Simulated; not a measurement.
## Point defect: Na interstitial in Te2W

Theory: DFT PBE+D3(BJ), scalar-relativistic, plane waves, PAW. Settings: 420 eV cutoff, 2×2×2 k-mesh, Gaussian smearing of 0.01 eV, collinear spin in charge 0 alone.

Host crystal, relaxed:

```
Te W
1.0
     3.49990    0.00000    0.00000
    -1.74995    3.03100    0.00000
     0.00000    0.00000   13.74281
Te W
4 2
Direct
  0.33333 0.66667 0.88284
  0.66667 0.33333 0.11716
  0.66667 0.33333 0.38284
  0.33333 0.66667 0.61716
  0.33333 0.66667 0.25000
  0.66667 0.33333 0.75000
```

Supercell of 42 atoms, rows in host cell vectors: -1 -3 0; 3 2 0; 0 0 1. Atoms relax at the host's cell, keeping the symmetry that the supercell leaves at the site. The cell is small, so energies carry finite-size errors of tenths of an eV. The host's Kohn–Sham gap is 0.69 eV. Atoms are taken from and returned to the elements' standard states. Charged cells are corrected for image charges with the computed static dielectric tensor (mean 17.6) and aligned with the host's potential at far atoms (alignment terms reach 0.11 eV). No band-filling term is added, and the Fermi level counts from the host's valence band top.

Spin-orbit coupling is left out, which matters for the bands and energies of heavy elements. Starting moments were lost in some runs.

Defect: Na interstitial at (0.000, 0.000, 0.000) of the host cell.

Q: What is the formation energy of the neutral defect?

A: 1.03 eV.

Q: Does the neutral defect carry a moment, and how do its surroundings relax?

A: It adds no moment. The nearest neighbours before are 6 Te at 2.58 Å; after relaxation the atoms near the site are 6 Te at 2.77 Å; the largest move is 0.20 Å.

Q: Charges +1, 0 were computed. Which is stable where in the gap?

A: Among the charges computed the stable one is +1 at the valence band top and stays so across the gap. In charge 0 the extra carrier would gain by moving to a band edge of the host, so it isn't bound in the gap. In charge 0 the cell has partly filled bands: a level of the defect may be part filled, the carrier may sit in the host's bands, or levels may cross between the k points, so transitions that involve it are doubtful. Other sites of the defect weren't tried. Levels between neighbouring charges: (+1/0) 0.81 eV.

Wall time of the runs, where recorded: PBE+D3(BJ) cell relaxation, 8.7 s on one thread of Intel Xeon at 2.3 GHz; PBE+D3(BJ) single point (42 atoms), 31 s on 4 threads of Arm Neoverse V2; PBE+D3(BJ) relaxation (2 runs, 43 atoms), 2.3 to 14 min each on 4 threads of Intel Xeon Platinum 8488C (Sapphire Rapids). Launch command of the longest: `dft run input.yaml --threads 4 --pin off --max-ram 10240MiB --backend cpu --events-out ev --progress --plain --runs-dir out`. This isn't a like-for-like benchmark. The machines were shared with other jobs. The program was a development build.
